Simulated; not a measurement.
# Ba3Nb2ZnO9 (P-3m1): the band gap by level of theory

All numbers come from a PAW code. The values are computed, non-magnetic, and not measurements.

Ba3Nb2ZnO9 (P-3m1) from a database of computed structures, relaxed with r2SCAN. It is trigonal, P-3m1 (No. 164); a = 5.788 Å, c = 7.110 Å in the conventional setting, 13.75 Å³ an atom. Around Ba lie 12 O at 2.90–2.91 Å; around Ba lie 12 O at 2.88–2.89 Å; around Nb lie 6 O at 1.92–2.09 Å; around Zn lie 6 O at 2.13 Å; around O lie 1 Nb at 1.92 Å and 1 Zn at 2.13 Å and 4 Ba at 2.88–2.91 Å; around O lie 2 Nb at 2.09 Å and 4 Ba at 2.89–2.91 Å.

```xyz
15
Lattice="5.7884 0.0000 0.0000 -2.8942 5.0129 0.0000 0.0000 0.0000 7.1103" Properties=species:S:1:pos:R:3 pbc="T T T"
Ba    2.8942    1.6710    2.3828
Ba    0.0000    3.3419    4.7276
Ba    0.0000    0.0000    0.0000
Nb    0.0000    3.3419    1.2611
Nb    2.8942    1.6710    5.8492
Zn    0.0000    0.0000    3.5552
O     4.2930    0.8633    4.8049
O     2.8942    3.2862    4.8049
O     1.4954    0.8633    4.8049
O     1.3988    4.1495    2.3054
O     0.0000    1.7267    2.3054
O    -1.3988    4.1495    2.3054
O     2.8942    0.0000    0.0000
O    -1.4471    2.5064    0.0000
O     1.4471    2.5064    0.0000
```

Relaxed lattice by functional, symmetry kept:

| functional | k mesh | a (Å) | c (Å) | volume (Å³/atom) |
| --- | --- | --- | --- | --- |
| PBE | 6×6×4 | 5.831 | 7.164 | 14.06 |
| r2SCAN | 6×6×4 | 5.788 | 7.110 | 13.75 |

On this one geometry the levels give:

| level | k mesh | gap (eV) | kind | edges | least direct gap (eV) |
| --- | --- | --- | --- | --- | --- |
| PBE | 6×6×4 | 2.96 | indirect | A → Γ | 3.17 |
| PBE+SOC | 6×6×4 | 2.94 | indirect | A → Γ | 3.16 |
| r2SCAN | 6×6×4 | 3.36 | indirect | A → Γ | 3.58 |
| HSE06 | 6×6×2 | 4.35 | indirect | A → Γ | 4.57 |
| PBE0 | 6×6×2 | 5.11 | indirect | A → Γ | 5.33 |

PBE: smearing of 0.02 eV; the others have fixed occupations.
Wave cutoffs: 420 eV, 500 eV (r2SCAN).

HSE06 gives an indirect gap of 4.35 eV, from A to Γ; the least direct gap is 4.57 eV at Γ–A (0.30 of the way from Γ). Spin-orbit coupling changes the PBE gap by -0.025 eV, to 2.94 eV.

r2SCAN covers 29 % of the step from PBE to HSE06. For gaps to 0.1 eV, spin-orbit coupling (up to 0.025 eV on PBE's least or direct gap) can be left out. All these functionals give a gap of the same kind, indirect.

Only the levels marked +SOC include spin-orbit coupling.

The meshes of the hybrids are coarse, so their gaps aren't converged to the digits shown.

Timing: 7 timed runs behind this (inputs of 15 atoms) took 8.2 s to 4 min of wall time each (median 34 s), on one NVIDIA H100 GPU, with 2 threads of AMD EPYC 7R13 (Zen 3). For example: r2SCAN single point, 8.2 s; PBE band structure, 9.3 s; r2SCAN relaxation, 21 s; PBE relaxation, 34 s; HSE06 single point, 3 min; PBE0 single point, 4 min. This isn't a like-for-like benchmark. The hosts were shared with other jobs. The program was a development build.
